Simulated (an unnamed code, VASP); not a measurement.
Given: the input of a run of the unnamed code on SnGe3.

Contents of input.yaml:

```yaml
crystal:
  lattice:
    - [-2.1964527655, 2.1964527655, 4.4791308191]
    - [2.1964527655, -2.1964527655, 4.4791308191]
    - [2.1964527655, 2.1964527655, -4.4791308191]
  atoms:
    - { symbol: Sn, position: [0.0, 0.0, 0.0] }
    - { symbol: Ge, position: [0.5, 0.5, 0.0] }
    - { symbol: Ge, position: [0.25, 0.75, 0.5] }
    - { symbol: Ge, position: [0.75, 0.25, 0.5] }
hamiltonian:
  xc: pbe
  pseudopotentials: { kind: paw }
kpoints:
  mp_grid: { grid: [9, 9, 9] }
scf:
  occupations: { method: fermi_dirac, width: 0.05 }
output:
  forces: true
  stress: true
  eigenvalues: true
```

Potentials or basis: unnamed-code PAW.

Run with:

```bash
$ dft run input.yaml --threads 2 --pin off --max-ram 5120MiB --backend cpu --events-out ev --progress --plain --runs-dir out
```

Set up the same calculation for VASP 6.6.1. Potentials there: VASP PAW PBE potentials, release 64 (Sn_d, Ge_d).

As run (the cutoff follows the program's own potentials):

The input INCAR:

```
SYSTEM = SnGe3
PREC     = Accurate       ! precision mode
ENCUT    = 520            ! plane-wave cutoff, eV
EDIFF    = 1E-7           ! SCF threshold, eV
ISMEAR   = -1             ! smearing method
SIGMA    = 0.05           ! smearing width, eV
LREAL    = .False.        ! projectors in reciprocal space
LASPH    = .True.         ! aspherical terms in the spheres
NELM     = 100            ! most SCF steps
ALGO     = Normal         ! electronic algorithm
ISIF     = 2              ! what is computed and relaxed
LWAVE    = .False.        ! write WAVECAR
LCHARG   = .False.        ! write CHGCAR
GGA      = PE             ! functional
NBANDS   = 36             ! bands
```

Contents of KPOINTS:

```
regular mesh
0
Gamma
  9 9 9
  0 0 0
```

The input POSCAR:

```
SnGe3
1.0
   -2.1964527655      2.1964527655      4.4791308191
    2.1964527655     -2.1964527655      4.4791308191
    2.1964527655      2.1964527655     -4.4791308191
Sn Ge
1 3
Direct
    0.0000000000      0.0000000000      0.0000000000
    0.5000000000      0.5000000000      0.0000000000
    0.2500000000      0.7500000000      0.5000000000
    0.7500000000      0.2500000000      0.5000000000
```

Potentials or basis: VASP PAW PBE potentials, release 64 (Sn_d, Ge_d).

Run with:

```console
$ cat potpaw_PBE.64/Sn_d/POTCAR potpaw_PBE.64/Ge_d/POTCAR > POTCAR
$ mpirun -np 1 vasp_std > vasp.out
```

Both were run:

|  | VASP | unnamed code | unnamed code less VASP |
| --- | --- | --- | --- |
| gap on the k mesh at the Fermi level (eV) | none | none | - |
| pressure (GPa) | 0.1 | 0.1 | +0.01 |
| largest component of the traceless stress (GPa) | 0.39 | 0.40 | +0.002 |

A gap of «none» marks a metal or a gap that the smearing closes.

How long it took:

|  | unnamed code | VASP |
| --- | --- | --- |
| wall time | 12 s | not given |
| run on | 2 threads | 1 core |
| processor | Intel Xeon at 2.5 GHz (Skylake/Cascade Lake) | Intel Xeon Platinum 8488C (Sapphire Rapids) |
| launch command | `dft run input.yaml --threads 2 --pin off --max-ram 5120MiB --backend cpu --events-out ev --progress --plain --runs-dir out` | `mpirun -np 1 vasp_std > vasp.out` |

Each time is that of a single run on a host shared with other jobs, which can slow it. A time includes anything else that the run computed. The unnamed code was a development build.
